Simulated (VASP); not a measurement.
# Ti2O (P-3m1) in VASP: notebook

Aim: see how the results for Ti2O move with the level of theory and the settings. Levels: PW91, r2SCAN. Tasks: band structure.

Everything below comes from runs of VASP 6.6.1. Logs are shortened: lines on timing, memory, paths and dates and some standing lists are left out, and cuts for length are marked.

### Step 1. Starting point

Symmetry: P-3m1, No. 164, trigonal system. Conventional cell: a = 2.919 Å, b = 2.919 Å, c = 4.713 Å, α = 90.00°, β = 90.00°, γ = 120.00°. Ti (site symmetry 3m) has 3 O at 2.14 Å as nearest neighbours. Around O (site symmetry -3m) lie 6 Ti at 2.14 Å.

### Step 2. Band structure, PW91

Contents of INCAR:

```
SYSTEM = Ti2O
ALGO = Fast
EDIFF = 1E-6
ENCUT = 520
GGA = 91
ISIF = 2
ISMEAR = -1
LASPH = .True.
LCHARG = .False.
LMAXMIX = 4
LREAL = .False.
LWAVE = .False.
NELM = 80
PREC = Accurate
SIGMA = 0.05
```

Contents of KPOINTS:

```
k-points
0
Gamma
  10 10 6
  0 0 0
```

Contents of POSCAR:

```
Ti2O
1.0
    2.9194000000      0.0000000000      0.0000000000
   -1.4597000000      2.5282745638      0.0000000000
    0.0000000000      0.0000000000      4.7130000000
Ti O
2 1
Direct
    0.3333333333      0.6666666667      0.7212600000
    0.6666666667      0.3333333333      0.2787400000
    0.0000000000      0.0000000000      0.0000000000
```

Contents of KPOINTS_OPT:

```
path GMKGALHA,LM,KH
20
line-mode
reciprocal
 0.0000000000  0.0000000000  0.0000000000  G
 0.5000000000  0.0000000000  0.0000000000  M

 0.5000000000  0.0000000000  0.0000000000  M
 0.3333333333  0.3333333333  0.0000000000  K

 0.3333333333  0.3333333333  0.0000000000  K
 0.0000000000  0.0000000000  0.0000000000  G

 0.0000000000  0.0000000000  0.0000000000  G
 0.0000000000  0.0000000000  0.5000000000  A

 0.0000000000  0.0000000000  0.5000000000  A
 0.5000000000  0.0000000000  0.5000000000  L

 0.5000000000  0.0000000000  0.5000000000  L
 0.3333333333  0.3333333333  0.5000000000  H

 0.3333333333  0.3333333333  0.5000000000  H
 0.0000000000  0.0000000000  0.5000000000  A

 0.5000000000  0.0000000000  0.5000000000  L
 0.5000000000  0.0000000000  0.0000000000  M

 0.3333333333  0.3333333333  0.0000000000  K
 0.3333333333  0.3333333333  0.5000000000  H
```

Potentials or basis: VASP PAW PBE potentials, release 64 (Ti_sv, O).

Launch:

```console
$ cat potpaw_PBE.64/Ti_sv/POTCAR potpaw_PBE.64/O/POTCAR > POTCAR
$ mpirun -np 1 vasp_std > vasp.out
```

OUTCAR:

```text
SYSTEM = Ti2O
   EDIFF = 1E-6
   ENCUT = 520
   GGA = 91
   ISIF = 2
   ISMEAR = -1
   LASPH = .True.
   LREAL = .False.
   NELM = 80
   PREC = Accurate

 ion  position               nearest neighbor table
   1  0.333  0.667  0.721-   3 2.14   3 2.14   3 2.14   2 2.68   2 2.68   2 2.68
   2  0.667  0.333  0.279-   3 2.14   3 2.14   3 2.14   1 2.68   1 2.68   1 2.68
   3  0.000  0.000  0.000-   1 2.14   2 2.14   1 2.14   2 2.14   2 2.14   1 2.14

  LATTYP: Found a hexagonal cell.
 ALAT       =     2.9194000000
 C/A-ratio  =     1.6143728163

  Lattice vectors:

 A1 = (   2.9194000000,   0.0000000000,   0.0000000000)
 A2 = (  -1.4597000000,   2.5282745638,   0.0000000000)
 A3 = (   0.0000000000,   0.0000000000,   4.7130000000)

Analysis of symmetry for initial positions (statically):
=====================================================================
 Subroutine PRICEL returns:
 Original cell was already a primitive cell.

 Routine SETGRP: Setting up the symmetry group for a
 hexagonal supercell.

 Subroutine GETGRP returns: Found 12 space group operations
 (whereof 12 operations were pure point group operations)
 out of a pool of 24 trial point group operations.

The static configuration has the point symmetry D_3d.

Analysis of symmetry for dynamics (positions and initial velocities):
=====================================================================
 Subroutine PRICEL returns:
 Original cell was already a primitive cell.

 Routine SETGRP: Setting up the symmetry group for a
 hexagonal supercell.

 Subroutine GETGRP returns: Found 12 space group operations
 (whereof 12 operations were pure point group operations)
 out of a pool of 24 trial point group operations.

The dynamic configuration has the point symmetry D_3d.

 Subroutine INISYM returns: Found 12 space group operations
 (whereof 12 operations are pure point group operations),
 and found     1 'primitive' translations

----------------------------------------------------------------------------------------

                                     Primitive cell

  volume of cell :      34.7869

  direct lattice vectors                    reciprocal lattice vectors
     2.919400000  0.000000000  0.000000000     0.342536138  0.197763331  0.000000000
    -1.459700000  2.528274564  0.000000000     0.000000000  0.395526662  0.000000000
     0.000000000  0.000000000  4.713000000     0.000000000  0.000000000  0.212179079

  length of vectors
     2.919400000  2.919400000  4.713000000     0.395526662  0.395526662  0.212179079

  position of ions in fractional coordinates (direct lattice)
[... 67 lines left out ...]
   dimension x,y,z NGXF=    48 NGYF=   48 NGZF=   72
   ions per type =               2   1
   NGX,Y,Z   is equivalent  to a cutoff of  13.67, 13.67, 12.70 a.u.
   NGXF,Y,Z  is equivalent  to a cutoff of  27.33, 27.33, 25.40 a.u.
 SYSTEM =  Ti2O
   PREC   = accura    normal or accurate (medium, high low for compatibility)
   ISTART =      0    job   : 0-new  1-cont  2-samecut
   ICHARG =      2    charge: 1-file 2-atom 10-const
   ISPIN  =      1    spin polarized calculation?
   LNONCOLLINEAR =      F non collinear calculations
   LSORBIT =      F    spin-orbit coupling
   LASPH  =      T    aspherical Exc in radial PAW
   ENCUT  =  520.0 eV  38.22 Ry    6.18 a.u.   5.43  5.43  8.76*2*pi/ulx,y,z
   NELM   =     80;   NELMIN=  2; NELMDL= -5     # of ELM steps
   EDIFF  = 0.1E-05   stopping-criterion for ELM
   LREAL  =      F    real-space projection
[... 11 lines left out ...]
   EMIN   =  10.00;   EMAX   =-10.00  energy-range for DOS
   EFERMI =   0.00;   METHOD = LEGACY
   ISMEAR =    -1;   SIGMA  =   0.05  broadening in eV -4-tet -1-fermi 0-gaus
   EFERMI_NEDOS =   21; number of points for ismear=-14 and -15
   IALGO  =     68    algorithm
   IMIX   =      4    mixing-type and parameters
     AMIX     =   0.40;   BMIX     =  1.00
     AMIX_MAG =   1.60;   BMIX_MAG =  1.00
  volume/ion in A,a.u.               =      11.60        78.25
  Fermi-wavevector in a.u.,A,eV,Ry     =   1.558273  2.944709 33.037859  2.428214
  Thomas-Fermi vector in A             =   2.661801
   LORBIT       =      0    0 simple, 1 ext, 2 COOP (PROOUT), +10 PAW based schemes
   GGA     = 91    functional components
   LHFCALC =     F    Hartree Fock is set to
   AEXX    =    0.0000 exact exchange contribution
   IVDW    =     0    specifies the selected vdW correction
   LEPSILON=     F    determine dielectric tensor
   LRPA    =     F    only Hartree local field effects (RPA)
 non-spin polarized calculation
 RMM-DIIS sequential band-by-band and
  energy-cutoff  :      520.00
  volume of cell :       34.79
 maximum number of plane-waves:       966
 NGX is ok and might be reduce to    24
   NGX = 11   NGY = 11   NGZ = 17

 number of electron      29.9999990 magnetization

 Free energy of the ion-electron system (eV)
  ---------------------------------------------------
  ext. energy  EPLUGINS =         0.00000000
  ---------------------------------------------------
  free energy    TOTEN  =       -25.97925596 eV

  energy without entropy =      -25.97203615  energy(sigma->0) =      -25.97564606

 E-fermi :  10.3666     XC(G=0): -12.5513

 val. band max:       10.3374742316   @ k =   0.2000   0.0000   0.1667
 cond. band min:      10.4047193167   @ k =   0.3000   0.1000   0.3333
 fundamental gap:      0.0672450851
 Fermi energy:        10.3666438961

 k-point     1 :       0.0000    0.0000    0.0000
  band No.  band energies     occupation
      1     -46.6275      2.00000
      2     -46.4444      2.00000
      3     -23.4700      2.00000
      4     -22.6940      2.00000
      5     -22.6940      2.00000
      6     -22.5810      2.00000
[... 505 lines left out ...]
      6     -22.8584      2.00000
[... 11 lines left out ...]
     18      13.2743      0.00000
     19      13.3787      0.00000

 [... further k-points ...]
[... 5 lines left out ...]
  --------------------------------------------------------------------------------------
  -------------------------------------------------------------------------------------
  Total        2.1344183      2.1344183      3.4101731      0.0000000     -0.0000000      0.0000000
  in kB       98.3048255     98.3048255    157.0622169      0.0000000     -0.0000000      0.0000000
  external PRESSURE =     117.8906227 kB  Pullay stress =       0.0000000 kB

 VOLUME and BASIS-vectors are now :
 -----------------------------------------------------------------------------
  energy-cutoff  :      520.00
  volume of cell :       34.79
      direct lattice vectors                 reciprocal lattice vectors
     2.919400000  0.000000000  0.000000000     0.342536138  0.197763331  0.000000000
    -1.459700000  2.528274564  0.000000000     0.000000000  0.395526662  0.000000000
     0.000000000  0.000000000  4.713000000     0.000000000  0.000000000  0.212179079

 POSITION                                       TOTAL-FORCE (eV/Angst)
 -----------------------------------------------------------------------------------
     -0.00000      1.68552      3.39930         0.000000      0.000000      1.050739
      1.45970      0.84276      1.31370        -0.000000     -0.000000     -1.050739
      0.00000      0.00000      0.00000        -0.000000      0.000000      0.000000
 -----------------------------------------------------------------------------------
    total drift:                               -0.000000      0.000000      0.000000

  FREE ENERGIE OF THE ION-ELECTRON SYSTEM (eV)
  ---------------------------------------------------
  free  energy   TOTEN  =       -25.9792559578 eV

  energy  without entropy=      -25.9720361524  energy(sigma->0) =      -25.97564606
```

stdout:

```text
POSCAR found type information on POSCAR TiO
 POSCAR found :  2 types and       3 ions
 scaLAPACK will be used
 -----------------------------------------------------------------------------
|                                                                             |
|                                                                             |
|     You enforced a specific xc type in the INCAR file but a different       |
|     I HOPE YOU KNOW WHAT YOU ARE DOING!                                     |
|                                                                             |
 -----------------------------------------------------------------------------

 LDA part: xc-table for (Slater(with rela. corr.)+CA(PZ))
 , standard interpolation
 POSCAR, INCAR and KPOINTS ok, starting setup
 FFT: planning ... GRIDC
 FFT: planning ... GRID_SOFT
 FFT: planning ... GRID
 WAVECAR not read
 entering main loop
WARNING in EDDRMM: call to ZHEGV failed, returncode =   8  4      5
WARNING in EDDRMM: call to ZHEGV failed, returncode =   6  3      9
WARNING in EDDRMM: call to ZHEGV failed, returncode =   6  3     10
WARNING in EDDRMM: call to ZHEGV failed, returncode =   6  3      9
WARNING in EDDRMM: call to ZHEGV failed, returncode =   6  3     10
WARNING in EDDRMM: call to ZHEGV failed, returncode =   8  4      5
 Start KPOINTS_OPT (optional k-point list driver)
k-point batch [1-72\180]
k-point batch [73-144\180]
k-point batch [145-180\180]
```

Run time: 96 s. Hardware: 1 thread of Intel Xeon 6975P-C (Granite Rapids), shared host; peak memory 0.2 GiB.

Results:

| Quantity | Value |
| --- | --- |
| Free energy | -25.9793 eV |
| Pressure | 11.8 GPa |
| Largest force | 1.051 eV/Å |
| Band gap along the path | none (metal or under the smearing width) |

Forces on the atoms (eV/Å):
```
Ti   0.000  0.000  1.051
Ti   0.000  0.000 -1.051
O    0.000  0.000  0.000
```

Stress tensor (GPa, compression positive):
```
 9.83  0.00  0.00
 0.00  9.83  0.00
 0.00  0.00 15.71
```

Levels at the corners of the path, in eV from the Fermi level:
```
point  band 12  band 13  band 14  band 15  band 16  band 17  band 18  band 19
    Γ    -5.73    -3.65    -0.43     0.38     0.45     0.45     0.93     0.93
    M    -6.26    -2.79    -1.37    -0.46     1.24     1.68     2.98     3.07
    M    -6.26    -2.79    -1.37    -0.46     1.24     1.68     2.98     3.06
    K    -6.73    -1.97    -1.23    -1.23     1.55     1.55     2.05     2.47
    K    -6.73    -1.97    -1.23    -1.23     1.55     1.55     2.05     2.47
    Γ    -5.73    -3.65    -0.43     0.38     0.45     0.45     0.93     0.93
    Γ    -5.73    -3.65    -0.43     0.38     0.45     0.45     0.93     0.93
    A    -5.83    -2.00    -1.55     0.10     0.10     1.41     1.96     1.96
    A    -5.83    -2.00    -1.55     0.10     0.10     1.41     1.96     1.96
    L    -6.16    -1.58    -1.39    -0.63    -0.40     0.81     2.93     3.05
    L    -6.16    -1.58    -1.39    -0.63    -0.40     0.81     2.93     3.05
    H    -6.82    -1.62    -0.84    -0.84     1.43     1.43     1.68     2.80
    H    -6.82    -1.62    -0.84    -0.84     1.43     1.43     1.68     2.80
    A    -5.83    -2.00    -1.55     0.10     0.10     1.41     1.96     1.96
    L    -6.16    -1.58    -1.39    -0.63    -0.40     0.81     2.94     3.06
    M    -6.26    -2.79    -1.37    -0.46     1.24     1.68     3.00     3.08
    K    -6.73    -1.97    -1.23    -1.23     1.55     1.55     2.05     2.47
    H    -6.82    -1.62    -0.84    -0.84     1.43     1.43     1.68     2.80
```

Caveat: the PAW data sets were made with another functional, which shifts forces and pressure a little; semilocal functionals often make such compounds metallic where correlation or magnetic order opens a gap, which also shifts bond lengths.

### Step 3. Band structure, r2SCAN

Contents of INCAR:

```
SYSTEM = Ti2O
ALGO = Normal
EDIFF = 1E-6
ENCUT = 520
ISIF = 2
ISMEAR = -1
LASPH = .True.
LCHARG = .False.
LMAXMIX = 4
LMIXTAU = .True.
LREAL = .False.
LWAVE = .False.
METAGGA = R2SCAN
NELM = 80
PREC = Accurate
SIGMA = 0.05
```

KPOINTS is that of step 2.

POSCAR is that of step 2.

KPOINTS_OPT is that of step 2.

Potentials or basis: VASP PAW PBE potentials, release 64 (Ti_sv, O).

Launch:

```console
$ cat potpaw_PBE.64/Ti_sv/POTCAR potpaw_PBE.64/O/POTCAR > POTCAR
$ mpirun -np 1 vasp_std > vasp.out
```

OUTCAR:

```text
SYSTEM = Ti2O
   EDIFF = 1E-6
   ENCUT = 520
   ISIF = 2
   ISMEAR = -1
   LASPH = .True.
   LREAL = .False.
   METAGGA = R2SCAN
   NELM = 80
   PREC = Accurate

 ion  position               nearest neighbor table
   1  0.333  0.667  0.721-   3 2.14   3 2.14   3 2.14   2 2.68   2 2.68   2 2.68
   2  0.667  0.333  0.279-   3 2.14   3 2.14   3 2.14   1 2.68   1 2.68   1 2.68
   3  0.000  0.000  0.000-   1 2.14   2 2.14   1 2.14   2 2.14   2 2.14   1 2.14

  LATTYP: Found a hexagonal cell.
 ALAT       =     2.9194000000
 C/A-ratio  =     1.6143728163

  Lattice vectors:

[... 719 lines left out ...]

  FORCE on cell =-STRESS in cart. coord.  units (eV):
  Direction    XX          YY          ZZ          XY          YZ          ZX
  --------------------------------------------------------------------------------------
  -------------------------------------------------------------------------------------
  Total        1.6415144      1.6415144      3.3436300      0.0000000     -0.0000000      0.0000000
  in kB       75.6031679     75.6031679    153.9974468      0.0000000     -0.0000000      0.0000000
  external PRESSURE =     101.7345942 kB  Pullay stress =       0.0000000 kB

 VOLUME and BASIS-vectors are now :
 -----------------------------------------------------------------------------
  energy-cutoff  :      520.00
  volume of cell :       34.79
      direct lattice vectors                 reciprocal lattice vectors
     2.919400000  0.000000000  0.000000000     0.342536138  0.197763331  0.000000000
    -1.459700000  2.528274564  0.000000000     0.000000000  0.395526662  0.000000000
     0.000000000  0.000000000  4.713000000     0.000000000  0.000000000  0.212179079

 POSITION                                       TOTAL-FORCE (eV/Angst)
 -----------------------------------------------------------------------------------
     -0.00000      1.68552      3.39930         0.000000      0.000000      1.003594
      1.45970      0.84276      1.31370        -0.000000     -0.000000     -1.003594
      0.00000      0.00000      0.00000         0.000000      0.000000      0.000000
 -----------------------------------------------------------------------------------
    total drift:                               -0.000000      0.000000      0.000000

  FREE ENERGIE OF THE ION-ELECTRON SYSTEM (eV)
  ---------------------------------------------------
  free  energy   TOTEN  =       -37.7653553013 eV

  energy  without entropy=      -37.7588951490  energy(sigma->0) =      -37.76212523
```

OSZICAR:

```text
N       E                     dE             d eps       ncg     rms          rms(c)
DAV:   1     0.337985236560E+03    0.33799E+03   -0.16248E+04  2736   0.205E+03
DAV:   2     0.313320077318E+00   -0.33767E+03   -0.32989E+03  2784   0.551E+02
[... 38 lines left out ...]
DAV:  10    -0.312565172827E+05   -0.58982E-06     2047
       N       E                     dE             ncg
DAV:   1     0.367565805678E+05   -0.51392E+05     1368
DAV:   2     0.251902497150E+05   -0.11566E+05     1377
DAV:   3     0.236699924444E+05   -0.15203E+04     2310
DAV:   4     0.235617024194E+05   -0.10829E+03     1887
DAV:   5     0.235552954808E+05   -0.64069E+01     2081
DAV:   6     0.235552343033E+05   -0.61177E-01     1911
DAV:   7     0.235552326163E+05   -0.16870E-02     2069
DAV:   8     0.235552326000E+05   -0.16380E-04     1949
DAV:   9     0.235552325996E+05   -0.37063E-06     1430
```

It took 2.8 min on 1 thread of Intel Xeon 6975P-C (Granite Rapids), shared host; peak memory 0.21 GiB.

Results:

| Quantity | Value |
| --- | --- |
| Free energy | -37.7654 eV |
| Pressure | 10.2 GPa |
| Largest force | 1.004 eV/Å |
| Band gap along the path | none (metal or under the smearing width) |

Forces in eV/Å, atoms in the order of the input:
```
Ti   0.000  0.000  1.004
Ti   0.000  0.000 -1.004
O    0.000  0.000  0.000
```

Levels at the corners of the path, in eV from the Fermi level:
```tsv
point	band 12	band 13	band 14	band 15	band 16	band 17	band 18	band 19
Γ	-6.23	-4.11	-0.61	0.41	0.46	0.46	0.98	0.98
M	-6.77	-2.96	-1.65	-0.72	1.30	1.74	3.10	3.21
M	-6.77	-2.96	-1.65	-0.72	1.30	1.74	3.10	3.22
K	-7.22	-2.19	-1.47	-1.47	1.64	1.64	2.15	2.61
K	-7.22	-2.19	-1.47	-1.47	1.64	1.64	2.15	2.61
Γ	-6.23	-4.11	-0.61	0.41	0.46	0.46	0.98	0.98
Γ	-6.23	-4.11	-0.61	0.41	0.46	0.46	0.98	0.98
A	-6.33	-2.19	-1.98	0.13	0.13	1.43	2.02	2.02
A	-6.33	-2.19	-1.98	0.13	0.13	1.43	2.02	2.02
L	-6.67	-1.78	-1.65	-0.81	-0.44	0.85	3.09	3.18
L	-6.67	-1.78	-1.65	-0.81	-0.44	0.85	3.09	3.18
H	-7.32	-1.83	-1.09	-1.09	1.50	1.50	1.80	2.90
H	-7.32	-1.83	-1.09	-1.09	1.50	1.50	1.80	2.90
A	-6.33	-2.19	-1.98	0.13	0.13	1.43	2.02	2.02
L	-6.67	-1.78	-1.65	-0.81	-0.44	0.85	3.09	3.19
M	-6.77	-2.96	-1.65	-0.72	1.30	1.74	3.12	3.23
K	-7.22	-2.19	-1.47	-1.47	1.64	1.64	2.15	2.62
H	-7.32	-1.83	-1.09	-1.09	1.50	1.50	1.80	2.90
```

Caveat: the PAW data sets were made with another functional, which shifts forces and pressure a little; semilocal functionals often make such compounds metallic where correlation or magnetic order opens a gap, which also shifts bond lengths.

### Step 4. The reference run

An earlier run on the cell as given: functional PBE; potentials or basis VASP PAW PBE potentials, release 64 (Ti_sv, O); cutoff 520 eV; k mesh 10 × 10 × 6; occupations fermi-dirac, width 0.05 eV; no spin polarisation.

* Pressure: 12.1 GPa
* Largest force: 1.061 eV/Å
* Band gap on the k mesh: none (metal or under the smearing width)

### Step 5. Overview

```tsv
task	level	pressure (GPa)	largest force (eV/Å)
band structure	PW91	11.8	1.05
band structure	r2SCAN	10.2	1.00
single point	PBE	12.1	1.06
```

Alike in all rows: potentials or basis VASP PAW PBE potentials, release 64 (Ti_sv, O); no spin polarisation; cell as given; k mesh 10 × 10 × 6; cutoff (eV) 520; smearing fermi-dirac 0.05 eV.

The pressure there spans 10.2 GPa (r2SCAN) to 12.1 GPa (PBE); a positive pressure means that this level wants a larger cell, a negative one a smaller.

Caveats: semilocal functionals often make such compounds metallic where correlation or magnetic order opens a gap, which also shifts bond lengths; the PAW data sets were made with another functional, which shifts forces and pressure a little (some runs); forces of over 1 eV/Å show positions far from the minimum, so gaps and moduli don't describe the material at rest (some runs).

Absolute energies hang on the potentials; compare differences alone.
